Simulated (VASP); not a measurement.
Crystal: KPF6.

```
K P F
1.0
     3.55926    2.05494    2.32759
    -3.55926    2.05494    2.32759
     0.00000   -4.10988    2.32759
K P F
1 1 6
Direct
  0.50000 0.50000 0.50000
  0.00000 0.00000 0.00000
  0.92281 0.21813 0.26351
  0.73649 0.07719 0.78187
  0.78187 0.73649 0.07719
  0.07719 0.78187 0.73649
  0.21813 0.26351 0.92281
  0.26351 0.92281 0.21813
```

The cell comes from a database or a generator and needn't be the stable form of this composition.

| Item | Value |
| --- | --- |
| Program | VASP 6.6.1 |
| Task | single point |
| Functional | PBE |
| Potentials or basis | VASP PAW PBE potentials, release 64 (K_sv, P, F) |
| Cutoff | 520 eV |
| k mesh | 6 × 6 × 6 |
| Occupations | fermi-dirac, width 0.05 eV |
| Spin | no spin polarisation |

On this cell: pressure 5.5 GPa; largest force 0.592 eV/Å; band gap on the k mesh 7.54 eV, direct.

The same run follows on a disturbed copy (atoms moved at random, drawn with an rms of 0.05 Å):

```
K P F
1.0
     3.55926    2.05494    2.32759
    -3.55926    2.05494    2.32759
     0.00000   -4.10988    2.32759
K P F
1 1 6
Cartesian
  0.0092 0.0008 3.5240
  -0.0148 0.0361 -0.0176
  2.4764 1.2603 3.2493
  2.3357 -1.5271 3.7070
  0.1675 2.7415 3.6550
  -2.4820 -1.2902 3.7332
  -0.1058 -2.7897 3.2332
  -2.3405 1.5462 3.3184
```

What changes?

The energy moves by +18.7 meV/atom; pressure 3.0 GPa; largest force 2.860 eV/Å; band gap on the k mesh 7.06 eV, direct.

Forces on the atoms (eV/Å):
```
K   -0.047  0.045 -0.127
P    0.782 -2.699  0.530
F    0.293  0.204 -0.082
F   -0.194  0.176 -0.460
F   -0.155  1.214  0.814
F    0.462  0.314 -0.896
F   -0.615  0.942  0.758
F   -0.527 -0.196 -0.537
```

Stress tensor (GPa, compression positive):
```
 2.87 -0.24 -1.33
-0.24  2.43 -0.91
-1.33 -0.91  3.61
```

A k mesh can miss the band edges.

Cost: of two timed runs behind this (PBE single point; inputs of 8 atoms), the shorter took 53 s of wall time and the longer 2.2 min, on one MPI rank of Intel Xeon 6975P-C (Granite Rapids). Launch command: `mpirun -np 1 vasp_std > vasp.out`. The hosts were shared, so the times are rough.
